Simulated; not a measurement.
Input and command of a calculation (plane waves; scalar-relativistic PAW potentials unless the input names others):

```yaml
crystal:
  lattice:
    - [4.0154484886, 0.0, 0.0]
    - [0.0, 4.0154484886, 0.0]
    - [0.0, 0.0, 4.0154484886]
  atoms:
    - { symbol: Sn, position: [0.0, 0.0, 0.0] }
    - { symbol: Pt, position: [0.0, 0.5, 0.5] }
    - { symbol: Pt, position: [0.5, 0.0, 0.5] }
    - { symbol: Pt, position: [0.5, 0.5, 0.0] }
kpoints:
  mp_grid: { grid: [10, 10, 10] }
hamiltonian:
  xc: pbe
  dispersion: d3bj
scf:
  occupations: { method: gaussian, width: 0.1 }
  lower_state_search: "off"
output:
  forces: true
  eigenvalues: true
  stress: true
accuracy: low
```

```bash
dft run input.yaml --threads 1 --pin off --max-ram 2560MiB --backend cpu --events-out ev --progress --plain --runs-dir out
```

Abridged log:
```
Pseudopotentials: kind: paw
Pseudopotential: Sn, paw, valence charge 14, recommended cutoff 420 eV (normal)
Pseudopotential: Pt, paw, valence charge 18, recommended cutoff 420 eV (normal)
Functional definition: PBE
Crystal: 4 atoms, lattice volume = 64.744 Å³
Basis set: ecut = 420 eV, 1309 PW (Γ), exchange–correlation on 54×54×54 points (8 copies of the dense FFT grid, shifted against one another)
Bands: 41, of which v1, the nominal top of the filled ones, is band 34 counted from 1 (33 counted from 0)
Symmetry: 48 space group operations
Space group: Pm-3m (ITA 221), of the structure as read, at distance tolerance 4.0e-5 Å
k-points: 56 of 1000
Initial density: superposition of atomic densities (neutral atoms: chi_scale 0, normalization atom), corrected by the library's trained network
Initial wavefunctions: pseudopotential atomic-orbital guess
Functional: x = pbe(κ = 0.804, μ = 0.21951497), c = pbe(β = 0.06672455)
SCF iter   1: F=—  HF=-43597.514466 eV  |F-HF|=—  |Δ(HF+E_count)|=         —  Δρ=3.80e-3  dr2=8.28e-3  ethr=1.77e-3  ⟨swp⟩=6.2  Hψ=8752  notcnv=0  defer=2
SCF iter   2: F=—  HF=-43597.515144 eV  |F-HF|=—  |Δ(HF+E_count)|=   6.78e-4  Δρ=2.13e-3  dr2=3.13e-3  ethr=1.22e-5  ⟨swp⟩=1.9  Hψ=3030  notcnv=0  defer=2
SCF iter   3: F=—  HF=-43597.515004 eV  |F-HF|=—  |Δ(HF+E_count)|=   1.40e-4  Δρ=3.39e-4  dr2=1.96e-4  ethr=4.61e-6  ⟨swp⟩=2.0  Hψ=2909  notcnv=0  defer=2
SCF iter   4: F=—  HF=-43597.514939 eV  |F-HF|=—  |Δ(HF+E_count)|=   6.48e-5  Δρ=1.06e-4  dr2=7.36e-6  ethr=2.88e-7  ⟨swp⟩=2.1  Hψ=3072  notcnv=0  defer=2
SCF iter   5: F=—  HF=-43597.514957 eV  |F-HF|=—  |Δ(HF+E_count)|=   1.74e-5  Δρ=1.97e-5  dr2=2.97e-7  ethr=1.08e-8  ⟨swp⟩=2.1  Hψ=3090  notcnv=0  defer=2
SCF iter   6: F=-43597.514957 eV  HF=-43597.514957 eV  |F-HF|=1.32e-8  |Δ(HF+E_count)|=   5.35e-8  Δρ=5.98e-6  dr2=2.44e-8  ethr=1.47e-10  ⟨swp⟩=8.5  Hψ=9833  notcnv=0
SCF 1 converged in 6 iterations: F = -43597.514957 eV  dr2 = 2.44e-8
SCF converged after 6 iterations
Free energy (F): -43597.514957 eV
Harris-Foulkes:  -43597.514957 eV  (|F-HF|=1.32e-8)
Internal energy: -43597.509483 eV  (E = F + TS)
E sigma→0 (E₀):  -43597.512220 eV
Entropy (-TS):   -0.005474 eV (-1.368 meV/atom)
Fermi energy:    21.406467 eV
  E_disp       = -2.826938  (pairwise vdW)
--- Forces (eV/Å), atoms counted from 1 ---
  atom   1  Sn     0.00000000     0.00000000     0.00000000
  atom   2  Pt     0.00000000     0.00000000     0.00000000
  atom   3  Pt     0.00000000     0.00000000     0.00000000
  atom   4  Pt     0.00000000     0.00000000     0.00000000
--- Stress (GPa, compression-positive) ---
       -0.014690       0.000000       0.000000
        0.000000      -0.014690       0.000000
        0.000000       0.000000      -0.014690
  P = ⅓ Tr σ = -0.0147 GPa (-0.147 kbar)
```

Apart from outputs, empty bands and the relaxation, which only the reference makes, the input differs from a reference run on usual settings in accuracy: not typed → "low"; scf.lower_state_search: not typed → "off"; basis.ecutwfc: 420 → not typed. The reference, at the same geometry, ended its own course with pressure -0.01 GPa, largest force 0.000 eV/Å, no gap on the mesh. This run converged in 6 SCF iterations with an energy at zero smearing within 0.01 meV/atom of the reference's, pressure -0.01 GPa, largest force 0.000 eV/Å, no gap on the mesh. Its accuracy level is looser than usual, yet energy, pressure and forces hardly moved.

Of two timed runs behind this (inputs of 4 atoms), the shorter took 3.4 s of wall time and the longer 24 s, on one thread of Intel Xeon 6975P-C (Granite Rapids). Among them: PBE+D3(BJ) cell relaxation, 24 s. The hosts were shared, and the program was a development build.
